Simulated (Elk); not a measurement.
Density of states of NdHg

Space group Pm-3m (No. 221). a = 3.779 Å, b = 3.779 Å, c = 3.779 Å, α = 90.00°, β = 90.00°, γ = 90.00°
| atom | site | symmetry | x | y | z |
| --- | --- | --- | --- | --- | --- |
| Nd | 1b | m-3m | 0.5000 | 0.5000 | 0.5000 |
| Hg | 1a | m-3m | 0.0000 | 0.0000 | 0.0000 |

The runs use the primitive cell with vectors (3.779, 0.000, 0.000), (0.000, 3.779, 0.000), (0.000, 0.000, 3.779) Å, to which the k mesh refers.

The cell comes from COD entry 1523853, which wasn't checked; take it as a given geometry.

Where the f shell is localised, expect the real compound to differ from this run without U.

Runs of this kind can end on a higher state of the open shell or of the magnetic order, so this needn't be the ground state of the method.

Spin–orbit coupling is left out, though it moves levels of the heavy atoms by tenths of an eV or more.

Level of theory: Elk 11.2.3 with local patches, DFT, PBE, all-electron APW+lo, Dirac cores, scalar-relativistic bands.

The runs use a Γ-centred 9×9×9 k mesh, Fermi–Dirac smearing of 0.0272 eV, R·Kmax = 8 on the mean sphere radius, lmax = 10, spin-polarised from start moments Nd1 up, ending with a cell moment of 3.90 μB; no run of a second program bears this one out, and levels, gaps and moments can depend on Elk's basis and start.

**Question.** Which of the resolved shells contributes most within 0.3 eV of the Fermi level?

**Answer.** Nd f, with 68 % of all states there; Nd d follows with 9 %.

**Question.** Where is the centre of the filled Nd f states between -15 eV and the top of the filled states?

**Answer.** -0.39 eV from the Fermi level.

**Question.** Tabulate the density of states.

**Answer.** States per eV and cell, averaged over 0.6 eV, from -7.8 to 6.4 eV, with energies (bin centres) from the Fermi level; empty bins are left out. The partial columns, the largest 3 alone, are parts inside the muffin-tin spheres by angular momentum, or the part between the spheres (interstitial), summed over atoms of an element and both spins.
```csv
E (eV),spin-up,spin-down,Nd f,Hg d,interstitial
-7.6,4.50,3.89,0.01,7.68,0.56
-7.1,4.12,4.68,0.01,8.14,0.49
-6.5,0.20,0.19,0.00,0.19,0.09
-5.9,0.20,0.16,0.00,0.02,0.14
-5.3,0.43,0.30,0.00,0.04,0.26
-4.8,0.74,0.74,0.01,0.09,0.47
-4.2,0.15,0.35,0.01,0.02,0.16
-3.6,0.03,0.05,0.00,0.00,0.03
-3.0,0.02,0.01,0.00,0.00,0.01
-2.4,0.10,0.02,0.00,0.00,0.07
-1.9,0.34,0.13,0.01,0.01,0.24
-1.3,0.92,0.44,0.09,0.03,0.66
-0.7,1.89,0.87,1.25,0.04,0.77
-0.1,6.13,0.60,5.01,0.07,0.88
0.5,3.11,0.80,2.40,0.07,0.72
1.0,3.60,0.78,2.90,0.05,0.68
1.6,1.22,1.92,1.01,0.05,0.90
2.2,0.87,6.86,5.60,0.05,0.94
2.8,0.65,3.99,3.51,0.05,0.48
3.3,1.06,1.97,1.35,0.09,0.56
3.9,0.68,1.03,0.24,0.08,0.45
4.5,0.57,0.98,0.10,0.07,0.44
5.1,0.81,0.59,0.06,0.05,0.39
5.7,0.70,0.68,0.07,0.03,0.36
6.2,0.77,0.80,0.06,0.03,0.39
```

The Elk run behind this (2 atoms in its input) took 2.7 min on one thread (processor not recorded).
